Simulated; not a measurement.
A plane-wave DFT run (scalar-relativistic PAW potentials unless the input names others): input and command.

```yaml
crystal:
  lattice:
    - [4.8386711036, 0.0, 0.0]
    - [0.0, 4.6949864739, 0.0]
    - [0.0, 0.0, 15.6762116866]
  atoms:
    - { symbol: Rb, position: [0.2503903452, 0.25, 0.8813886927] }
    - { symbol: Rb, position: [0.2496096548, 0.75, 0.3813886927] }
    - { symbol: Rb, position: [0.7503903452, 0.25, 0.6186113073] }
    - { symbol: Rb, position: [0.7496096548, 0.75, 0.1186113073] }
basis:
  ecutwfc: 420
kpoints:
  mp_grid: { grid: [8, 10, 4] }
hamiltonian:
  xc: pbesol
scf:
  occupations: { method: gaussian, width: 5.0 }
  max_iter: 75
output:
  forces: true
  eigenvalues: true
  stress: true
```

```bash
dft run input.yaml --threads 1 --pin off --max-ram 2560MiB --backend cpu --events-out ev --progress --plain --runs-dir out
```

Abridged log:
```
band count auto-derived: 102 (N_el = 36.0; filled up to band 18; 22 by the electrons, moments and atoms)
Pseudopotentials: kind: paw
Pseudopotential: Rb, paw, valence charge 9, recommended cutoff 420 eV (normal)
Functional definition: PBEsol
Crystal: 4 atoms, lattice volume = 356.124 Å³
Basis set: ecut = 420 eV, 6939 PW (Γ), exchange–correlation on 72×64×216 points (8 copies of the dense FFT grid, shifted against one another)
Bands: 102, of which v1, the nominal top of the filled ones, is band 18 counted from 1 (17 counted from 0)
Symmetry: 8 space group operations
Space group: Pnma (ITA 62), of the structure as read, at distance tolerance 7.1e-5 Å
k-points: 90 of 320
Initial density: superposition of atomic densities (neutral atoms: chi_scale 0, normalization atom), corrected by the library's trained network
Initial wavefunctions: pseudopotential atomic-orbital guess
Functional: x = pbesol(κ = 0.804, μ = 0.12345679), c = pbesol(β = 0.046)
SCF iter   1: F=—  HF=-12883.108806 eV  |F-HF|=—  |Δ(HF+E_count)|=         —  Δρ=2.08e-3  dr2=5.30e-2  ethr=1.77e-3  ⟨swp⟩=7.6  Hψ=56080  notcnv=0
SCF iter   2: F=—  HF=-12883.097579 eV  |F-HF|=—  |Δ(HF+E_count)|=   1.12e-2  Δρ=1.26e-3  dr2=9.81e-3  ethr=1.47e-4  ⟨swp⟩=1.0  Hψ=10620  notcnv=0
SCF iter   3: F=—  HF=-12883.097247 eV  |F-HF|=—  |Δ(HF+E_count)|=   3.32e-4  Δρ=3.27e-4  dr2=9.06e-4  ethr=2.72e-5  ⟨swp⟩=1.0  Hψ=9224  notcnv=0
SCF iter   4: F=—  HF=-12883.097200 eV  |F-HF|=—  |Δ(HF+E_count)|=   4.70e-5  Δρ=6.82e-5  dr2=3.17e-5  ethr=2.52e-6  ⟨swp⟩=1.2  Hψ=9782  notcnv=0
SCF iter   5: F=—  HF=-12883.097375 eV  |F-HF|=—  |Δ(HF+E_count)|=   1.75e-4  Δρ=2.92e-5  dr2=1.92e-6  ethr=8.81e-8  ⟨swp⟩=2.1  Hψ=13097  notcnv=0
SCF iter   6: F=-12883.097377 eV  HF=-12883.097377 eV  |F-HF|=1.98e-9  |Δ(HF+E_count)|=   1.67e-6  Δρ=2.77e-6  dr2=2.03e-8  ethr=2.78e-10  ⟨swp⟩=9.9  Hψ=47001  notcnv=0
SCF 1 converged in 6 iterations: F = -12883.097377 eV  dr2 = 2.03e-8
SCF converged after 6 iterations
Free energy (F): -12883.097377 eV
Harris-Foulkes:  -12883.097377 eV  (|F-HF|=1.98e-9)
Internal energy: -12859.137639 eV  (E = F + TS)
E sigma→0 (E₀):  -12871.117508 eV
Entropy (-TS):   -23.959738 eV (-5989.934 meV/atom)
Fermi energy:    -0.669449 eV
--- Forces (eV/Å), atoms counted from 1 ---
  atom   1  Rb    -0.00018880     0.00000000    -0.00633872
  atom   2  Rb     0.00018880     0.00000000    -0.00633872
  atom   3  Rb    -0.00018880     0.00000000     0.00633872
  atom   4  Rb     0.00018880     0.00000000     0.00633872
--- Stress (GPa, compression-positive) ---
        1.441680       0.000000       0.000000
        0.000000       1.426954       0.000000
        0.000000       0.000000       1.440006
  P = ⅓ Tr σ = 1.4362 GPa (14.362 kbar)
```

**Question.** Find the fault.

**Answer.** The fault is a smearing of electronvolts (scf.occupations: {"method": "gaussian", "width": 0.1} → {"method": "gaussian", "width": 5.0}, the first being the value of the sound run). Setting it back cures it. The run converged all the same, with an energy at zero smearing 818 meV/atom below the reference's, pressure 1.44 GPa, largest force 0.006 eV/Å, no gap on the mesh, so convergence alone doesn't show that an input is right. A reference run on usual settings, whose relaxation ended at this geometry, converged, and the end of its own relaxation has pressure 0.00 GPa, largest force 0.001 eV/Å, no gap on the mesh.

Time: 2 min on 1 thread of Arm Neoverse V1, with other jobs on the host, peak memory 2.1 GiB.